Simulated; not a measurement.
Below is a relaxed structure of Hf₂S. The cell was found from a structure generator's guess, not taken from experiment.

Method: DFT PBE, scalar-relativistic, plane waves, PAW. Cutoff 420 eV, Γ-centred mesh, Gaussian smearing, no spin polarisation.

```cif
data_structure
_symmetry_space_group_name_H-M 'P 1'
_symmetry_Int_Tables_number 1
_cell_length_a 6.4876
_cell_length_b 6.4876
_cell_length_c 3.1184
_cell_angle_alpha 90.000
_cell_angle_beta 90.000
_cell_angle_gamma 149.611
_cell_volume 66.40
loop_
_atom_site_label
_atom_site_type_symbol
_atom_site_fract_x
_atom_site_fract_y
_atom_site_fract_z
_atom_site_occupancy
Hf1 Hf 0.64431 0.35569 0.50000 1
Hf2 Hf 0.35569 0.64431 0.50000 1
S1 S 0.00000 0.00000 0.50000 1
```

Formation energies are uncorrected and refer to the elements' standard structures at the same level.

Problem. Find its symmetry and describe it.

Solution. Cmmm (No. 65). Conventional cell: a = 3.401 Å, b = 12.522 Å, c = 3.118 Å. Hf is surrounded by 2 S at 2.48 Å, 4 Hf at 3.12–3.15 Å, 2 Hf at 3.40 Å and 1 Hf at 3.61 Å; S has 4 Hf at 2.48 Å.

Problem. What is its formation energy per atom?

Solution. −0.26 eV/atom.

Problem. Is it a metal?

Solution. Yes, bands cross the Fermi level on the 14×14×14 mesh.

The last run used a 14×14×14 mesh for its 3-atom cell and Gaussian smearing of 0.10 eV. These runs have no spin–orbit coupling, which can matter for Hf. The reference form of S is held partly by dispersion forces, which this level lacks. A structure relaxed within its symmetry needn't be a true minimum. Another cell of Hf2S relaxed alike, in P6_3/mmc (a Materials Project cell), lies 0.77 eV/atom lower, so this cell isn't the stable form at this level.

Wall-clock times, where recorded: PBE single point (3 atoms), 4.5 s; PBE cell relaxation (4 runs, 3 to 6 atoms), 28 s to 7.1 min each. They ran on one thread of Intel Xeon Platinum 8259CL (Skylake/Cascade Lake). Launch command: `dft run input.yaml --threads 1 --pin off --max-ram 2560MiB --backend cpu --events-out ev --progress --plain --runs-dir out`. Each time covers all that its run computed. The hosts were shared, and the program was a development build.
